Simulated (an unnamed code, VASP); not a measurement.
**Two plane-wave programs on TiTe**

The input INCAR:

```
SYSTEM = TiTe
PREC     = Accurate       ! precision mode
ENCUT    = 520            ! plane-wave cutoff, eV
EDIFF    = 1E-7           ! SCF threshold, eV
ISMEAR   = -1             ! smearing method
SIGMA    = 0.05           ! smearing width, eV
LREAL    = .False.        ! projectors in reciprocal space
LASPH    = .True.         ! aspherical terms in the spheres
NELM     = 80             ! most SCF steps
ALGO     = Normal         ! electronic algorithm
ISIF     = 2              ! what is computed and relaxed
LWAVE    = .False.        ! write WAVECAR
LCHARG   = .False.        ! write CHGCAR
GGA      = PE             ! functional
NBANDS   = 26             ! bands
```

KPOINTS

```
regular mesh
0
Gamma
  8 8 4
  0 0 0
```

The input POSCAR:

```
TiTe
1.0
    3.8162139882      0.0000000000      0.0000000000
   -1.9081069941      3.3049382600      0.0000000000
    0.0000000000      0.0000000000      6.3600255508
Te Ti
2 2
Direct
    0.6666666667      0.3333333333      0.7500000000
    0.3333333333      0.6666666667      0.2500000000
    0.0000000000      0.0000000000      0.5000000000
    0.0000000000      0.0000000000      0.0000000000
```

Contents of input.yaml:

```yaml
crystal:
  lattice:
    - [3.8162139882, 0.0, 0.0]
    - [-1.9081069941, 3.30493826, 0.0]
    - [0.0, 0.0, 6.3600255508]
  atoms:
    - { symbol: Te, position: [0.6666666667, 0.3333333333, 0.75] }
    - { symbol: Te, position: [0.3333333333, 0.6666666667, 0.25] }
    - { symbol: Ti, position: [0.0, 0.0, 0.5] }
    - { symbol: Ti, position: [0.0, 0.0, 0.0] }
hamiltonian:
  xc: pbe
  pseudopotentials: { kind: paw }
kpoints:
  mp_grid: { grid: [8, 8, 4] }
scf:
  occupations: { method: fermi_dirac, width: 0.05 }
output:
  forces: true
  stress: true
  eigenvalues: true
  write_density: true
  write_potential: true
  elf: true
  volumetric_format: npy
```

Change from the starting cell: volume scaled by 0.98.

Alike in both runs: task single point; functional PBE; k mesh 8 × 8 × 4; occupations fermi-dirac, width 0.05 eV; no spin polarisation.

|  | VASP | unnamed code |
| --- | --- | --- |
| version | VASP 6.6.1 | unnamed code |
| potentials or method | VASP PAW PBE potentials, release 64 (Te, Ti_sv) | unnamed-code PAW |
| plane-wave cutoff (eV) | 520 | 420 |
| valence electrons in the cell | 36 | 56 |

```tsv
	VASP	unnamed code	unnamed code less VASP
gap on the k mesh at the Fermi level (eV)	none	none	-
pressure (GPa)	10.4	10.4	+0.03
largest component of the traceless stress (GPa)	4.37	4.36	-0.013
```

A gap of «none» marks a metal or a gap that the smearing closes. The two sets of potentials don't hold the same shells in valence.

The runs have no spin-orbit coupling, so splittings on Te are missing.

Run times:

|  | VASP | unnamed code |
| --- | --- | --- |
| wall time | not given | 2.9 s |
| run on | 1 core | 2 threads |
| processor | Intel Xeon Platinum 8559C (Emerald Rapids) | Arm Neoverse V1 |
| launch command | `mpirun -np 1 vasp_std > vasp.out` | `dft run input.yaml --threads 2 --pin off --max-ram 5120MiB --backend cpu --events-out ev --progress --plain --runs-dir out` |

Each run was timed once on a shared host, so it is rough. A run may also have computed things that aren't shown. The unnamed code was a development build.
